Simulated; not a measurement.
# Ta: one cell under several functionals, part 2 of 2

How much do pressure and electronic structure of Ta hang on the functional? The cell is held and solved under PBEsol, r²SCAN, PBE. Some runs scale the volume too.

Several functionals; a Materials Project cell. The steps go on from the part before.

**7. r²SCAN, PAW**

File input.yaml:

```yaml
crystal:
  lattice:
    - [-1.6549278069, 1.6549278069, 1.6549278069]
    - [1.6549278069, -1.6549278069, 1.6549278069]
    - [1.6549278069, 1.6549278069, -1.6549278069]
  atoms:
    - { symbol: Ta, position: [0.0, 0.0, 0.0] }
kpoints:
  mp_grid: { grid: [14, 14, 14] }
  band_path:
    path:
      - [0.0, 0.0, 0.0]
      - [0.5, -0.5, 0.5]
      - [0.0, 0.0, 0.5]
      - [0.0, 0.0, 0.0]
      - [0.25, 0.25, 0.25]
      - [0.5, -0.5, 0.5]
      - [0.25, 0.25, 0.25]
      - [0.0, 0.0, 0.5]
    npoints: 5
scf:
  occupations: { method: fermi_dirac, width: 0.05 }
hamiltonian:
  xc: r2scan
  pseudopotentials: { kind: paw }
output:
  forces: true
  stress: true
  eigenvalues: true
  efg: { contact_densities: true }
```

Output, cut to the lines that bear on the results:

```text
Ta: output.efg is read without spin–orbit coupling, which moves field gradients at and beside such atoms by some per cent and up to a factor of two; PAW files take it under magnetization.noncollinear and magnetization.spin_orbit
[...]
Pseudopotentials: kind: paw
Pseudopotential: Ta, paw, valence charge 13, recommended cutoff 500 eV (meta_gga)
Functional definition: r2SCAN
[...]
Crystal: 1 atoms, lattice volume = 18.130 Å³
Basis set: ecut = 500 eV, 459 PW (Γ), exchange–correlation on 96×96×96 points (64 copies of the dense FFT grid, shifted against one another)
Bands: 11, of which v1, the nominal top of the filled ones, is band 7 counted from 1 (6 counted from 0)
Symmetry: 48 space group operations
Space group: Im-3m (ITA 229), of the structure as read, at distance tolerance 2.6e-5 Å
k-points: 104 of 2744
[...]
NSCF: frozen V_eff on 36 k-points
SCF converged after 6 iterations
Free energy (F): -9944.328662 eV
[...]
E sigma→0 (E₀):  -9944.324801 eV
Entropy (-TS):   -0.007722 eV (-7.722 meV/atom)
Fermi energy:    18.369336 eV
[...]
--- Forces (eV/Å), atoms counted from 1 ---
  atom   1  Ta    -0.00000000     0.00000000    -0.00000000
[...]
--- Stress (GPa, compression-positive) ---
       -1.310299       0.000000       0.000000
        0.000000      -1.310299       0.000000
       -0.000000      -0.000000      -1.310299
  P = ⅓ Tr σ = -1.3103 GPa (-13.103 kbar)
--- PAW observables at the nuclei: V_zz in 10²¹ V/m², potentials from the cell's mean, atoms counted from 1 ---
  atom   1  Ta V_zz =    +0.000000   η = 0.0000   by run symmetry: forbidden
            electrostatic potential = -14501.433695 V   contact ρ = 8150777.443225 e/Å³
--- Band table (eV; the first three rows and the last of 104) ---
  k-point 0: bands = ["-50.5647", "-15.8389", "-15.8389", "-15.8389", "10.0766", "19.1901", "19.1901", "19.1901", "22.6549", "22.6549", "33.6008"]
[...]
```

Run time: 5.2 s. Hardware: 1 thread, shared host.

In short: pressure -1.31 GPa; no gap.

**8. r²SCAN, LAPW, volume × 1.04**

File input.yaml:

```yaml
crystal:
  lattice:
    - [-1.6767056702, 1.6767056702, 1.6767056702]
    - [1.6767056702, -1.6767056702, 1.6767056702]
    - [1.6767056702, 1.6767056702, -1.6767056702]
  atoms:
    - { symbol: Ta, position: [0.0, 0.0, 0.0] }
kpoints:
  mp_grid: { grid: [14, 14, 14] }
scf:
  occupations: { method: fermi_dirac, width: 0.05 }
hamiltonian:
  xc: r2scan
  pseudopotentials: { kind: all_electron, lapw: { basis_error: 0.001 } }
output:
  forces: true
  stress: true
  eigenvalues: true
```

Output, cut to the lines that bear on the results:

```text
LAPW: plane waves up to 8.121 Å⁻¹, error target 1.0e-3 eV per atom; small_component_spin mean_spin; Ta in spheres of 1.452 Å, 37 of its electrons in bands, Dirac shells []
[...]
Pseudopotentials: kind: all_electron
Pseudopotential: Ta, LAPW, valence charge 37, Koelling and Harmon's equation, gaussian nucleus
Functional definition: r2SCAN
[...]
Crystal: 1 atoms, lattice volume = 18.855 Å³
Basis set: ecut = 251.2655374321673 eV, 177 PW (Γ), exchange–correlation at level 3
Bands: 23, of which v1, the nominal top of the filled ones, is band 19 counted from 1 (18 counted from 0)
Symmetry: 48 space group operations
Space group: Im-3m (ITA 229), of the structure as read, at distance tolerance 2.7e-5 Å
k-points: 104 of 2744
[...]
SCF iter   1: F=—  HF=-424615.611229 eV  |F-HF|=—  |Δ(HF+E_count)|=         —  Δρ=2.58e-2  dr2=8.78e-2  dr2_τ=6.50e-1  ethr=2.36e-4  ⟨swp⟩=2.9  Hψ=15156  notcnv=0
[...]
the basis was enlarged: its passes take 1.9 MiB over the memory plan, 1 of 1 planned eigensolver slots
[...]
SCF iter   9: F=-424615.598091 eV  HF=-424615.598091 eV  |F-HF|=2.33e-10  |Δ(HF+E_count)|=   2.91e-9  Δρ=1.98e-6  dr2=4.02e-10  dr2_τ=1.45e-10  ethr=1.99e-11  ⟨swp⟩=3.0  Hψ=7248  notcnv=0
[...]
SCF converged after 9 iterations
Free energy (F): -424615.598091 eV
[...]
E sigma→0 (E₀):  -424615.593296 eV
Entropy (-TS):   -0.009590 eV (-9.590 meV/atom)
Fermi energy:    23.444983 eV
[...]
--- Forces (eV/Å), atoms counted from 1 ---
  atom   1  Ta     0.00000000     0.00000000    -0.00000000
[...]
--- Stress (GPa, compression-positive) ---
       -8.590483      -0.000000       0.000000
       -0.000000      -8.590483      -0.000000
        0.000000      -0.000000      -8.590483
  P = ⅓ Tr σ = -8.5905 GPa (-85.905 kbar)
--- Band table (eV; the first three rows and the last of 104) ---
[... band rows left out ...]
[...]
```

Run time: 13 s. Hardware: 1 thread, shared host.

In short: pressure -8.59 GPa; no gap.

**9. r²SCAN, PAW, volume × 1.04**

Changes to input.yaml since step 8:

```diff
@@ -13,3 +13,3 @@
   xc: r2scan
-  pseudopotentials: { kind: all_electron, lapw: { basis_error: 0.001 } }
+  pseudopotentials: { kind: paw }
 output:
@@ -18 +18,2 @@
   eigenvalues: true
+  efg: { contact_densities: true }
```

Output, cut to the lines that bear on the results:

```text
Ta: output.efg is read without spin–orbit coupling, which moves field gradients at and beside such atoms by some per cent and up to a factor of two; PAW files take it under magnetization.noncollinear and magnetization.spin_orbit
[...]
Pseudopotentials: kind: paw
Pseudopotential: Ta, paw, valence charge 13, recommended cutoff 500 eV (meta_gga)
Functional definition: r2SCAN
[...]
Crystal: 1 atoms, lattice volume = 18.855 Å³
Basis set: ecut = 500 eV, 459 PW (Γ), exchange–correlation on 96×96×96 points (64 copies of the dense FFT grid, shifted against one another)
Bands: 11, of which v1, the nominal top of the filled ones, is band 7 counted from 1 (6 counted from 0)
Symmetry: 48 space group operations
Space group: Im-3m (ITA 229), of the structure as read, at distance tolerance 2.7e-5 Å
k-points: 104 of 2744
[...]
SCF converged after 6 iterations
Free energy (F): -9944.305662 eV
[...]
E sigma→0 (E₀):  -9944.300828 eV
Entropy (-TS):   -0.009667 eV (-9.667 meV/atom)
Fermi energy:    17.566921 eV
[...]
--- Forces (eV/Å), atoms counted from 1 ---
  atom   1  Ta     0.00000000    -0.00000000     0.00000000
[...]
--- Stress (GPa, compression-positive) ---
       -8.565228       0.000000      -0.000000
        0.000000      -8.565228       0.000000
       -0.000000       0.000000      -8.565228
  P = ⅓ Tr σ = -8.5652 GPa (-85.652 kbar)
--- PAW observables at the nuclei: V_zz in 10²¹ V/m², potentials from the cell's mean, atoms counted from 1 ---
  atom   1  Ta V_zz =    -0.000000   η = 0.0000   by run symmetry: forbidden
            electrostatic potential = -14500.175031 V   contact ρ = 8150768.264785 e/Å³
--- Band table (eV; the first three rows and the last of 104) ---
  k-point 0: bands = ["-51.4870", "-16.8084", "-16.8084", "-16.8084", "9.4168", "18.3769", "18.3769", "18.3769", "21.7063", "21.7063", "32.6324"]
[...]
```

Wall time 4.3 s (1 thread, shared host).

In short: pressure -8.57 GPa; no gap.

**10. PBE, LAPW**

File input.yaml:

```yaml
crystal:
  lattice:
    - [-1.6549278069, 1.6549278069, 1.6549278069]
    - [1.6549278069, -1.6549278069, 1.6549278069]
    - [1.6549278069, 1.6549278069, -1.6549278069]
  atoms:
    - { symbol: Ta, position: [0.0, 0.0, 0.0] }
kpoints:
  mp_grid: { grid: [14, 14, 14] }
  band_path:
    path:
      - [0.0, 0.0, 0.0]
      - [0.5, -0.5, 0.5]
      - [0.0, 0.0, 0.5]
      - [0.0, 0.0, 0.0]
      - [0.25, 0.25, 0.25]
      - [0.5, -0.5, 0.5]
      - [0.25, 0.25, 0.25]
      - [0.0, 0.0, 0.5]
    npoints: 5
scf:
  occupations: { method: fermi_dirac, width: 0.05 }
hamiltonian:
  xc: pbe
  pseudopotentials: { kind: all_electron, lapw: { basis_error: 0.001 } }
output:
  forces: true
  stress: true
  eigenvalues: true
```

Output, cut to the lines that bear on the results:

```text
LAPW: plane waves up to 8.264 Å⁻¹, error target 1.0e-3 eV per atom; small_component_spin mean_spin; Ta in spheres of 1.433 Å, 37 of its electrons in bands, Dirac shells []
[...]
Pseudopotentials: kind: all_electron
Pseudopotential: Ta, LAPW, valence charge 37, Koelling and Harmon's equation, gaussian nucleus
Functional definition: PBE
[...]
Crystal: 1 atoms, lattice volume = 18.130 Å³
Basis set: ecut = 260.2074111684808 eV, 177 PW (Γ), exchange–correlation at level 2
Bands: 23, of which v1, the nominal top of the filled ones, is band 19 counted from 1 (18 counted from 0)
Symmetry: 48 space group operations
Space group: Im-3m (ITA 229), of the structure as read, at distance tolerance 2.6e-5 Å
k-points: 104 of 2744
[...]
SCF iter   1: F=—  HF=-424569.254121 eV  |F-HF|=—  |Δ(HF+E_count)|=         —  Δρ=2.58e-2  dr2=8.01e-2  ethr=2.15e-4  ⟨swp⟩=2.9  Hψ=15161  notcnv=0
[...]
the basis was enlarged: its passes take 433.2 KiB over the memory plan, 1 of 1 planned eigensolver slots
[...]
SCF iter   8: F=-424569.115297 eV  HF=-424569.115297 eV  |F-HF|=1.11e-9  |Δ(HF+E_count)|=   4.32e-8  Δρ=5.29e-6  dr2=1.53e-9  ethr=7.13e-10  ⟨swp⟩=2.3  Hψ=7075  notcnv=0
[...]
NSCF: frozen V_eff on 36 k-points
SCF converged after 8 iterations
Free energy (F): -424569.115297 eV
[...]
E sigma→0 (E₀):  -424569.111235 eV
Entropy (-TS):   -0.008123 eV (-8.123 meV/atom)
Fermi energy:    24.624329 eV
[...]
--- Forces (eV/Å), atoms counted from 1 ---
  atom   1  Ta    -0.00000000    -0.00000000     0.00000000
[...]
--- Stress (GPa, compression-positive) ---
        1.622891      -0.000000       0.000000
       -0.000000       1.622891      -0.000000
        0.000000      -0.000000       1.622891
  P = ⅓ Tr σ = 1.6229 GPa (16.229 kbar)
--- Band table (eV; the first three rows and the last of 104) ---
[... band rows left out ...]
[...]
```

It took 13 s on 1 thread, shared host.

Read from it: pressure 1.62 GPa; no gap.

**11. PBE, PAW**

Changes to input.yaml since step 10:

```diff
@@ -24,3 +24,3 @@
   xc: pbe
-  pseudopotentials: { kind: all_electron, lapw: { basis_error: 0.001 } }
+  pseudopotentials: { kind: paw }
 output:
@@ -29 +29,2 @@
   eigenvalues: true
+  efg: { contact_densities: true }
```

Output, cut to the lines that bear on the results:

```text
Ta: output.efg is read without spin–orbit coupling, which moves field gradients at and beside such atoms by some per cent and up to a factor of two; PAW files take it under magnetization.noncollinear and magnetization.spin_orbit
[...]
Pseudopotentials: kind: paw
Pseudopotential: Ta, paw, valence charge 13, recommended cutoff 420 eV (normal)
Functional definition: PBE
[...]
Crystal: 1 atoms, lattice volume = 18.130 Å³
Basis set: ecut = 420 eV, 369 PW (Γ), exchange–correlation on 40×40×40 points (8 copies of the dense FFT grid, shifted against one another)
Bands: 11, of which v1, the nominal top of the filled ones, is band 7 counted from 1 (6 counted from 0)
Symmetry: 48 space group operations
Space group: Im-3m (ITA 229), of the structure as read, at distance tolerance 2.6e-5 Å
k-points: 104 of 2744
[...]
NSCF: frozen V_eff on 36 k-points
SCF converged after 6 iterations
Free energy (F): -9932.260692 eV
[...]
E sigma→0 (E₀):  -9932.256648 eV
Entropy (-TS):   -0.008088 eV (-8.088 meV/atom)
Fermi energy:    18.501537 eV
[...]
--- Forces (eV/Å), atoms counted from 1 ---
  atom   1  Ta    -0.00000000     0.00000000    -0.00000000
[...]
--- Stress (GPa, compression-positive) ---
        1.662435       0.000000      -0.000000
       -0.000000       1.662435      -0.000000
        0.000000       0.000000       1.662435
  P = ⅓ Tr σ = 1.6624 GPa (16.624 kbar)
--- PAW observables at the nuclei: V_zz in 10²¹ V/m², potentials from the cell's mean, atoms counted from 1 ---
  atom   1  Ta V_zz =    +0.000000   η = 0.0000   by run symmetry: forbidden
            electrostatic potential = -14501.451986 V   contact ρ = 8154556.108077 e/Å³
--- Band table (eV; the first three rows and the last of 104) ---
  k-point 0: bands = ["-48.5888", "-14.5466", "-14.5466", "-14.5466", "10.6282", "19.2368", "19.2368", "19.2368", "22.4884", "22.4884", "33.0968"]
[...]
```

Run time: 2.7 s. Hardware: 1 thread, shared host.

This run gives: pressure 1.66 GPa; no gap.

**12. Comparison**

| run | pressure (GPa) | SCF cycles, all passes |
| --- | --- | --- |
| PBEsol, LAPW | -5.17 | 8 |
| PBEsol, PAW | -5.12 | 6 |
| PBEsol, LAPW, volume × 1.04 | -12.18 | 8 |
| PBEsol, PAW, volume × 1.04 | -12.19 | 6 |
| r²SCAN, LAPW | -1.40 | 9 |
| r²SCAN, PAW | -1.31 | 6 |
| r²SCAN, LAPW, volume × 1.04 | -8.59 | 9 |
| r²SCAN, PAW, volume × 1.04 | -8.57 | 6 |
| PBE, LAPW | 1.62 | 8 |
| PBE, PAW | 1.66 | 6 |

**13. Summary of results**

This closing draws on all 2 parts.

```
                             quantity       value
              pressure, PBEsol (LAPW)   -5.17 GPa
              pressure, r²SCAN (LAPW)   -1.40 GPa
                 pressure, PBE (LAPW)    1.62 GPa
pressure, PBEsol, LAPW, volume × 1.04  -12.18 GPa
pressure, r²SCAN, LAPW, volume × 1.04   -8.59 GPa
```

LAPW pressures run PBEsol (-5.2 GPa) < r²SCAN (-1.4 GPa) < PBE (1.6 GPa); a lower pressure means a smaller equilibrium volume. A straight line through the two r²SCAN volumes puts zero pressure near 17.99 Å³/atom. Over the pairs set side by side here (PBEsol, PBEsol, r²SCAN, r²SCAN, PBE), PAW stays within 0.09 GPa of LAPW. Spin-orbit coupling is left out, though the cell holds Ta; in elements this heavy it can shift bands and gaps by tenths of an eV.
